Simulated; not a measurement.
Level of theory: DFT r2SCAN, scalar-relativistic, plane waves, PAW.

Structure of HfBrN:

```
Hf Br N
1.0
     3.56832    0.00000    0.00000
     0.00000    4.11000    0.00000
     0.00000    0.00000    8.97810
Hf Br N
2 2 2
Direct
  0.00000 0.50000 0.09600
  0.50000 0.00000 0.90400
  0.50000 0.50000 0.32736
  0.00000 0.00000 0.67264
  0.50000 0.50000 0.96633
  0.00000 0.00000 0.03367
```

Settings: cutoff 500 eV, Γ-centred mesh 8×8×4 on the computed 6-atom cell, Gaussian smearing of 0.02 eV; no spin polarisation.

Levels along Γ–X–S–Y–Γ–Z–U–R–T–Z | X–U | Y–T | S–R, in eV from a zero inside the gap, sorted by energy at each point. Points in fractions of the primitive reciprocal vectors: Γ (0.000 0.000 0.000), X (0.500 0.000 0.000), S (0.500 0.500 0.000), Y (0.000 0.500 0.000), Z (0.000 0.000 0.500), U (0.500 0.000 0.500), R (0.500 0.500 0.500), T (0.000 0.500 0.500).
| point | k (1/Å, with 2π) | band 35 | band 36 | band 37 | band 38 | band 39 | band 40 | band 41 |
| --- | --- | --- | --- | --- | --- | --- | --- | --- |
| Γ | 0.000 | -3.02 | -2.72 | -1.92 | -1.26 | 1.26 | 2.43 | 2.68 |
| - | 0.126 | -3.02 | -2.81 | -2.12 | -1.42 | 1.41 | 2.55 | 2.86 |
| - | 0.252 | -3.04 | -2.81 | -2.48 | -1.79 | 1.76 | 2.75 | 3.17 |
| - | 0.377 | -3.01 | -2.77 | -2.58 | -2.14 | 2.15 | 2.81 | 3.33 |
| - | 0.503 | -2.90 | -2.79 | -2.49 | -2.34 | 2.50 | 2.78 | 3.40 |
| - | 0.629 | -2.83 | -2.77 | -2.42 | -2.41 | 2.80 | 2.80 | 3.48 |
| - | 0.755 | -2.77 | -2.65 | -2.47 | -2.43 | 2.90 | 3.05 | 3.38 |
| X | 0.880 | -2.59 | -2.59 | -2.54 | -2.54 | 3.10 | 3.10 | 3.27 |
| - | 0.990 | -2.62 | -2.62 | -2.43 | -2.43 | 3.08 | 3.08 | 3.23 |
| - | 1.099 | -2.75 | -2.75 | -2.19 | -2.19 | 2.86 | 2.86 | 3.15 |
| - | 1.208 | -2.93 | -2.93 | -2.05 | -2.05 | 2.52 | 2.52 | 3.11 |
| - | 1.317 | -3.11 | -3.11 | -2.14 | -2.14 | 2.34 | 2.34 | 3.05 |
| - | 1.426 | -3.25 | -3.25 | -2.42 | -2.42 | 2.36 | 2.36 | 2.95 |
| - | 1.536 | -3.29 | -3.29 | -2.77 | -2.77 | 2.48 | 2.48 | 2.81 |
| S | 1.645 | -3.25 | -3.25 | -2.98 | -2.98 | 2.63 | 2.63 | 2.67 |
| - | 1.771 | -3.21 | -3.21 | -2.96 | -2.96 | 2.42 | 2.42 | 2.85 |
| - | 1.896 | -3.13 | -3.13 | -2.94 | -2.94 | 2.29 | 2.29 | 2.92 |
| - | 2.022 | -3.17 | -3.17 | -2.94 | -2.94 | 2.29 | 2.29 | 2.94 |
| - | 2.148 | -3.30 | -3.30 | -2.98 | -2.98 | 2.37 | 2.37 | 2.99 |
| - | 2.274 | -3.20 | -3.20 | -3.04 | -3.04 | 2.43 | 2.43 | 3.12 |
| - | 2.399 | -3.21 | -3.21 | -2.72 | -2.72 | 2.36 | 2.36 | 3.32 |
| Y | 2.525 | -3.24 | -3.24 | -2.54 | -2.54 | 2.29 | 2.29 | 3.43 |
| - | 2.634 | -3.20 | -3.20 | -2.58 | -2.50 | 2.29 | 2.37 | 3.21 |
| - | 2.744 | -3.14 | -3.03 | -2.62 | -2.44 | 2.37 | 2.46 | 3.02 |
| - | 2.853 | -3.09 | -2.66 | -2.64 | -2.36 | 2.51 | 2.54 | 2.81 |
| - | 2.962 | -3.05 | -2.69 | -2.25 | -2.10 | 2.28 | 2.58 | 2.60 |
| - | 3.071 | -3.04 | -2.71 | -2.11 | -1.63 | 1.78 | 2.55 | 2.63 |
| - | 3.180 | -3.04 | -2.72 | -1.98 | -1.35 | 1.40 | 2.46 | 2.67 |
| Γ | 3.290 | -3.02 | -2.72 | -1.92 | -1.26 | 1.26 | 2.43 | 2.68 |
| - | 3.340 | -3.01 | -2.72 | -1.92 | -1.26 | 1.26 | 2.42 | 2.69 |
| - | 3.390 | -3.00 | -2.70 | -1.93 | -1.26 | 1.26 | 2.41 | 2.70 |
| - | 3.439 | -2.98 | -2.68 | -1.95 | -1.26 | 1.26 | 2.40 | 2.71 |
| - | 3.490 | -2.96 | -2.65 | -1.97 | -1.27 | 1.26 | 2.39 | 2.72 |
| - | 3.539 | -2.94 | -2.62 | -1.99 | -1.27 | 1.26 | 2.38 | 2.73 |
| - | 3.590 | -2.94 | -2.60 | -2.00 | -1.27 | 1.26 | 2.38 | 2.73 |
| Z | 3.639 | -2.93 | -2.60 | -2.01 | -1.27 | 1.26 | 2.38 | 2.73 |
| - | 3.765 | -2.92 | -2.82 | -2.12 | -1.44 | 1.41 | 2.54 | 2.87 |
| - | 3.891 | -3.23 | -2.88 | -2.29 | -1.82 | 1.75 | 2.81 | 3.13 |
| - | 4.017 | -3.17 | -2.82 | -2.34 | -2.21 | 2.12 | 2.78 | 3.34 |
| - | 4.143 | -2.96 | -2.74 | -2.45 | -2.38 | 2.47 | 2.56 | 3.47 |
| - | 4.268 | -2.81 | -2.65 | -2.52 | -2.42 | 2.48 | 2.77 | 3.50 |
| - | 4.394 | -2.70 | -2.58 | -2.52 | -2.48 | 2.62 | 3.04 | 3.30 |
| U | 4.520 | -2.58 | -2.58 | -2.54 | -2.54 | 2.94 | 2.94 | 3.28 |
| - | 4.629 | -2.60 | -2.60 | -2.44 | -2.44 | 2.95 | 2.95 | 3.21 |
| - | 4.738 | -2.72 | -2.72 | -2.19 | -2.19 | 2.90 | 2.90 | 3.01 |
| - | 4.848 | -2.89 | -2.89 | -2.04 | -2.04 | 2.56 | 2.56 | 3.02 |
| - | 4.957 | -3.06 | -3.06 | -2.12 | -2.12 | 2.38 | 2.38 | 3.00 |
| - | 5.066 | -3.19 | -3.19 | -2.41 | -2.41 | 2.40 | 2.40 | 2.92 |
| - | 5.175 | -3.22 | -3.22 | -2.76 | -2.76 | 2.52 | 2.52 | 2.81 |
| R | 5.284 | -3.13 | -3.13 | -3.01 | -3.01 | 2.67 | 2.67 | 2.68 |
| - | 5.410 | -3.18 | -3.18 | -2.95 | -2.95 | 2.52 | 2.52 | 2.86 |
| - | 5.536 | -3.23 | -3.23 | -2.88 | -2.88 | 2.41 | 2.41 | 3.00 |
| - | 5.662 | -3.38 | -3.38 | -2.80 | -2.80 | 2.36 | 2.36 | 3.09 |
| - | 5.787 | -3.61 | -3.61 | -2.74 | -2.74 | 2.36 | 2.36 | 3.14 |
| - | 5.913 | -3.24 | -3.24 | -2.72 | -2.72 | 2.39 | 2.39 | 3.16 |
| - | 6.039 | -2.82 | -2.82 | -2.68 | -2.68 | 2.36 | 2.36 | 3.15 |
| T | 6.165 | -2.77 | -2.77 | -2.54 | -2.54 | 2.32 | 2.32 | 3.12 |
| - | 6.274 | -2.83 | -2.71 | -2.55 | -2.52 | 2.33 | 2.38 | 2.91 |
| - | 6.383 | -2.89 | -2.61 | -2.57 | -2.49 | 2.43 | 2.47 | 2.77 |
| - | 6.492 | -2.96 | -2.58 | -2.43 | -2.41 | 2.50 | 2.57 | 2.78 |
| - | 6.601 | -3.01 | -2.58 | -2.34 | -2.04 | 2.27 | 2.54 | 2.62 |
| - | 6.711 | -3.02 | -2.59 | -2.20 | -1.62 | 1.77 | 2.53 | 2.63 |
| - | 6.820 | -2.96 | -2.60 | -2.07 | -1.36 | 1.40 | 2.42 | 2.71 |
| Z | 6.929 | -2.93 | -2.60 | -2.01 | -1.27 | 1.26 | 2.38 | 2.73 |
| X | 6.929 | -2.59 | -2.59 | -2.54 | -2.54 | 3.10 | 3.10 | 3.27 |
| - | 6.979 | -2.59 | -2.59 | -2.54 | -2.54 | 3.09 | 3.09 | 3.27 |
| - | 7.029 | -2.58 | -2.58 | -2.54 | -2.54 | 3.06 | 3.06 | 3.27 |
| - | 7.079 | -2.58 | -2.58 | -2.54 | -2.54 | 3.03 | 3.03 | 3.28 |
| - | 7.129 | -2.58 | -2.58 | -2.54 | -2.54 | 2.99 | 2.99 | 3.28 |
| - | 7.179 | -2.58 | -2.58 | -2.54 | -2.54 | 2.96 | 2.96 | 3.28 |
| - | 7.229 | -2.58 | -2.58 | -2.54 | -2.54 | 2.94 | 2.94 | 3.28 |
| U | 7.279 | -2.58 | -2.58 | -2.54 | -2.54 | 2.94 | 2.94 | 3.28 |
| Y | 7.279 | -3.24 | -3.24 | -2.54 | -2.54 | 2.29 | 2.29 | 3.43 |
| - | 7.329 | -3.20 | -3.20 | -2.54 | -2.54 | 2.29 | 2.29 | 3.42 |
| - | 7.379 | -3.12 | -3.12 | -2.54 | -2.54 | 2.30 | 2.30 | 3.37 |
| - | 7.429 | -3.01 | -3.01 | -2.54 | -2.54 | 2.30 | 2.30 | 3.31 |
| - | 7.479 | -2.92 | -2.92 | -2.54 | -2.54 | 2.31 | 2.31 | 3.24 |
| - | 7.529 | -2.84 | -2.84 | -2.54 | -2.54 | 2.31 | 2.31 | 3.18 |
| - | 7.579 | -2.79 | -2.79 | -2.54 | -2.54 | 2.32 | 2.32 | 3.14 |
| T | 7.629 | -2.77 | -2.77 | -2.54 | -2.54 | 2.32 | 2.32 | 3.12 |
| S | 7.629 | -3.25 | -3.25 | -2.98 | -2.98 | 2.63 | 2.63 | 2.67 |
| - | 7.679 | -3.25 | -3.25 | -2.98 | -2.98 | 2.63 | 2.63 | 2.67 |
| - | 7.729 | -3.23 | -3.23 | -2.98 | -2.98 | 2.64 | 2.64 | 2.67 |
| - | 7.779 | -3.20 | -3.20 | -2.99 | -2.99 | 2.65 | 2.65 | 2.67 |
| - | 7.829 | -3.17 | -3.17 | -3.00 | -3.00 | 2.66 | 2.66 | 2.67 |
| - | 7.879 | -3.15 | -3.15 | -3.00 | -3.00 | 2.67 | 2.67 | 2.67 |
| - | 7.929 | -3.13 | -3.13 | -3.00 | -3.00 | 2.67 | 2.67 | 2.67 |
| R | 7.979 | -3.13 | -3.13 | -3.01 | -3.01 | 2.67 | 2.67 | 2.68 |

Spin-orbit coupling is left out, which matters for the bands of heavy elements. The cell holds layers, and where no dispersion correction was added their binding is poorly described.

Run time: the r2SCAN single point behind this (6 atoms in its input) took 84 s of wall time on one thread (processor not recorded). The program was a development build.
